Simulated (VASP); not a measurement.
# CeGe3Rh (I4mm) in VASP: reference runs, part 2 of 2

VASP 6.6.1.

**4. Equation of state, PBE, collinear spin, ferromagnetic start, 18.71 Å³/atom (volume scaled by 0.96)**

File INCAR:

```
ALGO     = Normal         # electronic algorithm
EDIFF    = 1E-7           # SCF threshold, eV
ENCUT    = 520            # plane-wave cutoff, eV
GGA      = PE             # functional
ISIF     = 2              # what is computed and relaxed
ISMEAR   = -1             # smearing method
ISPIN    = 2              # spin polarisation
LASPH    = T              # aspherical terms in the spheres
LCHARG   = F              # write CHGCAR
LMAXMIX  = 6              # l up to which the mixer works
LORBIT   = 11             # projections on sites
LREAL    = F              # projectors in reciprocal space
LWAVE    = F              # write WAVECAR
MAGMOM   = 1 0.6 0 0 0    # initial moments
NBANDS   = 46             # bands
NELM     = 120            # most SCF steps
PREC     = Accurate       # precision mode
SIGMA    = 0.05           # smearing width, eV
```

File KPOINTS:

```
k-points
0
Gamma
  9 9 9
```

File POSCAR:

```
CeGe3Rh
1.0
   -2.1720299966      2.1720299966      4.9584118979
    2.1720299966     -2.1720299966      4.9584118979
    2.1720299966      2.1720299966     -4.9584118979
Ce Rh Ge
1 1 3
Direct
    0.4221941100      0.4221941100      0.0000000000
    0.7612875100      0.7612875100      0.0000000000
    0.9993357700      0.9993357700      0.0000000000
    0.6579913000      0.1579913000      0.5000000000
    0.1579913000      0.6579913000      0.5000000000
```

Potentials or basis: VASP PAW PBE potentials, release 64 (Ce, Rh_pv, Ge_d).

Started as:

```
> cat potpaw_PBE.64/Ce/POTCAR potpaw_PBE.64/Rh_pv/POTCAR potpaw_PBE.64/Ge_d/POTCAR > POTCAR
> mpirun -np 1 vasp_std > vasp.out
```

OUTCAR:

```text
EDIFF = 1E-7
   ENCUT = 520
   GGA = PE
   ISIF = 2
   ISMEAR = -1
   ISPIN = 2
   LASPH = T
   LORBIT = 11
   LREAL = F
   NELM = 120
   PREC = Accurate

 Found     75 irreducible k-points:

 Following reciprocal coordinates:
            Coordinates               Weight
  0.000000  0.000000  0.000000      1.000000
  0.111111  0.000000 -0.000000      8.000000
  0.222222  0.000000 -0.000000      8.000000
  0.333333  0.000000 -0.000000      8.000000
  0.444444  0.000000 -0.000000      8.000000
  0.111111  0.111111 -0.000000      8.000000
   k-points           NKPTS =     75   k-points in BZ     NKDIM =     75   number of bands    NBANDS=     46
   number of dos      NEDOS =    301   number of ions     NIONS =      5
   total plane-waves  NPLWV = 110592
   dimension x,y,z NGX =    48 NGY =   48 NGZ =   48
   dimension x,y,z NGXF=    96 NGYF=   96 NGZF=   96
   ions per type =               1   1   3
   NGX,Y,Z   is equivalent  to a cutoff of  13.68, 13.68, 13.68 a.u.
   NGXF,Y,Z  is equivalent  to a cutoff of  27.36, 27.36, 27.36 a.u.
 SYSTEM =  unknown system
   PREC   = accura    normal or accurate (medium, high low for compatibility)
   ISTART =      0    job   : 0-new  1-cont  2-samecut
   ICHARG =      2    charge: 1-file 2-atom 10-const
   ISPIN  =      2    spin polarized calculation?
   LNONCOLLINEAR =      F non collinear calculations
   LSORBIT =      F    spin-orbit coupling
   LASPH  =      T    aspherical Exc in radial PAW
   ENCUT  =  520.0 eV  38.22 Ry    6.18 a.u.  10.85 10.85 10.85*2*pi/ulx,y,z
   NELM   =    120;   NELMIN=  2; NELMDL= -5     # of ELM steps
   EDIFF  = 0.1E-06   stopping-criterion for ELM
   LREAL  =      F    real-space projection
   EDIFFG = 0.1E-05   stopping-criterion for IOM
   NSW    =      0    number of steps for IOM
   IBRION =     -1    ionic relax: 0-MD 1-quasi-New 2-CG
   NFREE  =      0    steps in history (QN), initial steepest desc. (CG)
   ISIF   =      2    stress and relaxation
   ISYM   =      2    0-nonsym 1-usesym 2-fastsym
   POTIM  = 0.5000    time-step for ionic-motion
   TEBEG  =    0.0;   TEEND  =   0.0 temperature during run
   PSTRESS=    0.0 pullay stress
   NELECT =      69.0000    total number of electrons
   NUPDOWN=      -1.0000    fix difference up-down
   EMIN   =  10.00;   EMAX   =-10.00  energy-range for DOS
   EFERMI =   0.00;   METHOD = LEGACY
   ISMEAR =    -1;   SIGMA  =   0.05  broadening in eV -4-tet -1-fermi 0-gaus
   EFERMI_NEDOS =   21; number of points for ismear=-14 and -15
   IALGO  =     38    algorithm
   IMIX   =      4    mixing-type and parameters
     AMIX     =   0.40;   BMIX     =  1.00
     AMIX_MAG =   1.60;   BMIX_MAG =  1.00
  volume/ion in A,a.u.               =      18.71       126.29
  Fermi-wavevector in a.u.,A,eV,Ry     =   1.479040  2.794979 29.763533  2.187558
  Thomas-Fermi vector in A             =   2.593246
   LORBIT       =     11    0 simple, 1 ext, 2 COOP (PROOUT), +10 PAW based schemes
   GGA     = PE    functional components
   LHFCALC =     F    Hartree Fock is set to
   AEXX    =    0.0000 exact exchange contribution
   IVDW    =     0    specifies the selected vdW correction
   LEPSILON=     F    determine dielectric tensor
   LRPA    =     F    only Hartree local field effects (RPA)
 spin polarized calculation
  energy-cutoff  :      520.00
  volume of cell :       93.57
 maximum number of plane-waves:      2552
 NGX is ok and might be reduce to    48
   NGX = 21   NGY = 21   NGZ = 21

 number of electron      68.9999995 magnetization       0.5599258

 Free energy of the ion-electron system (eV)
  ---------------------------------------------------
  ext. energy  EPLUGINS =         0.00000000
  ---------------------------------------------------
  free energy    TOTEN  =       -30.11635136 eV

  energy without entropy =      -30.06641060  energy(sigma->0) =      -30.09138098

 E-fermi :   8.7489     XC(G=0): -11.7708

 val. band max:        8.7469628908   @ k =  -0.1111  -0.3333   0.1111
 cond. band min:       8.7541548099   @ k =  -0.4444   0.4444   0.3333
 fundamental gap:      0.0071919191
 Fermi energy:         8.7489379099

 spin component 1

 k-point     1 :       0.0000    0.0000    0.0000
  band No.  band energies     occupation
      1     -37.9280      1.00000
      2     -37.9280      1.00000
      3     -37.9233      1.00000
      4     -26.1468      1.00000
      5     -15.9734      1.00000
      6     -15.9670      1.00000
[... 38 lines left out ...]
     45      11.2209      0.00000
     46      12.8064      0.00000

 k-point     2 :       0.1111    0.0000   -0.0000
  band No.  band energies     occupation
      1     -37.9282      1.00000
      2     -37.9280      1.00000
      3     -37.9232      1.00000
      4     -26.1454      1.00000
      5     -15.9726      1.00000
      6     -15.9634      1.00000
[... 38 lines left out ...]
     45      11.8694      0.00000
     46      12.5621      0.00000

 k-point     3 :       0.2222    0.0000   -0.0000
  band No.  band energies     occupation
      1     -37.9289      1.00000
      2     -37.9280      1.00000
      3     -37.9230      1.00000
      4     -26.1424      1.00000
      5     -15.9696      1.00000
      6     -15.9532      1.00000
[... 136 lines left out ...]
     45      10.9849      0.00000
     46      12.0717      0.00000

 k-point     6 :       0.1111    0.1111   -0.0000
  band No.  band energies     occupation
      1     -37.9282      1.00000
      2     -37.9282      1.00000
      3     -37.9231      1.00000
      4     -26.1441      1.00000
      5     -15.9723      1.00000
      6     -15.9595      1.00000
[... 38 lines left out ...]
     45      11.8589      0.00000
     46      12.2291      0.00000

 [... further k-points ...]

 spin component 2

 k-point     1 :       0.0000    0.0000    0.0000
  band No.  band energies     occupation
      1     -37.9444      1.00000
      2     -37.9444      1.00000
      3     -37.9438      1.00000
      4     -25.8786      1.00000
      5     -15.9744      1.00000
      6     -15.9677      1.00000
[... 38 lines left out ...]
     45      11.3602      0.00000
     46      12.8891      0.00000

 k-point     2 :       0.1111    0.0000   -0.0000
  band No.  band energies     occupation
      1     -37.9447      1.00000
      2     -37.9444      1.00000
      3     -37.9437      1.00000
      4     -25.8772      1.00000
      5     -15.9736      1.00000
      6     -15.9641      1.00000
[... 38 lines left out ...]
     45      11.9924      0.00000
     46      12.6283      0.00000

 k-point     3 :       0.2222    0.0000   -0.0000
  band No.  band energies     occupation
      1     -37.9453      1.00000
      2     -37.9444      1.00000
      3     -37.9435      1.00000
      4     -25.8740      1.00000
      5     -15.9706      1.00000
      6     -15.9539      1.00000
[... 136 lines left out ...]
     45      11.0121      0.00000
     46      12.1232      0.00000

 k-point     6 :       0.1111    0.1111   -0.0000
  band No.  band energies     occupation
      1     -37.9447      1.00000
      2     -37.9446      1.00000
      3     -37.9436      1.00000
      4     -25.8759      1.00000
      5     -15.9733      1.00000
      6     -15.9602      1.00000
[... 38 lines left out ...]
     45      11.9591      0.00000
     46      12.2890      0.00000

 [... further k-points ...]
[... 5 lines left out ...]
  --------------------------------------------------------------------------------------
  -------------------------------------------------------------------------------------
  Total        3.4390399      3.4390399      3.3323614      0.0000000      0.0000000      0.0000000
  in kB       58.8862044     58.8862044     57.0595630      0.0000000      0.0000000      0.0000000
  external PRESSURE =      58.2773239 kB  Pullay stress =       0.0000000 kB

 VOLUME and BASIS-vectors are now :
 -----------------------------------------------------------------------------
  energy-cutoff  :      520.00
  volume of cell :       93.57
      direct lattice vectors                 reciprocal lattice vectors
    -2.172029997  2.172029997  4.958411898     0.000000000  0.230199399  0.100838738
     2.172029997 -2.172029997  4.958411898     0.230199399  0.000000000  0.100838738
     2.172029997  2.172029997 -4.958411898     0.230199399  0.230199399  0.000000000

 POSITION                                       TOTAL-FORCE (eV/Angst)
 -----------------------------------------------------------------------------------
      0.00000      0.00000      4.18682        -0.000000     -0.000000      0.032124
      0.00000      0.00000      7.54955         0.000000      0.000000      0.134246
      0.00000      0.00000      9.91024        -0.000000     -0.000000      0.150434
      0.00000      2.17203      1.56677        -0.000000      0.000000     -0.158402
      2.17203      0.00000      1.56677         0.000000     -0.000000     -0.158402
 -----------------------------------------------------------------------------------
    total drift:                                0.000000      0.000000     -0.000045

  FREE ENERGIE OF THE ION-ELECTRON SYSTEM (eV)
  ---------------------------------------------------
  free  energy   TOTEN  =       -30.1163513588 eV

  energy  without entropy=      -30.0664106048  energy(sigma->0) =      -30.09138098

 total charge

# of ion       s       p       d       f       tot
--------------------------------------------------
    1        2.025   5.703   0.791   1.087   9.606
    2        0.404   6.352   7.324   0.000  14.080
    3        1.153   1.232  10.059   0.000  12.445
    4        1.160   1.183  10.072   0.000  12.414
    5        1.160   1.183  10.072   0.000  12.414
--------------------------------------------------
tot          5.901  15.653  38.318   1.087  60.958

 magnetization (x)

# of ion       s       p       d       f       tot
--------------------------------------------------
    1       -0.002  -0.002   0.012   0.545   0.553
    2       -0.001  -0.000  -0.022   0.000  -0.023
    3       -0.002  -0.003   0.001   0.000  -0.004
    4       -0.001  -0.004   0.000   0.000  -0.004
    5       -0.001  -0.004   0.000   0.000  -0.004
--------------------------------------------------
tot         -0.007  -0.012  -0.008   0.545   0.517
```

Run time: 22 min. Hardware: 1 thread of AMD EPYC 9R45 (Zen 5), shared host; peak memory 0.74 GiB.

Results:

| Property | Result |
| --- | --- |
| Free energy | -30.1164 eV |
| Pressure | 5.8 GPa |
| Largest force | 0.158 eV/Å |
| Band gap on the k mesh | none (metal or under the smearing width) |
| Net moment | 0.56 μB per cell |
| Site moments | Ce +0.55; Rh -0.02; Ge -0.00 μB |
| Valence electrons inside the program's atomic spheres | Ce 9.61; Rh 14.08; Ge 12.45, 12.41 |

Caveat: the magnetic or orbital state may not be the lowest; spin-orbit coupling is left out, which moves the levels of the heavy elements; without U or exact exchange the f levels are misplaced, which can shift volumes.
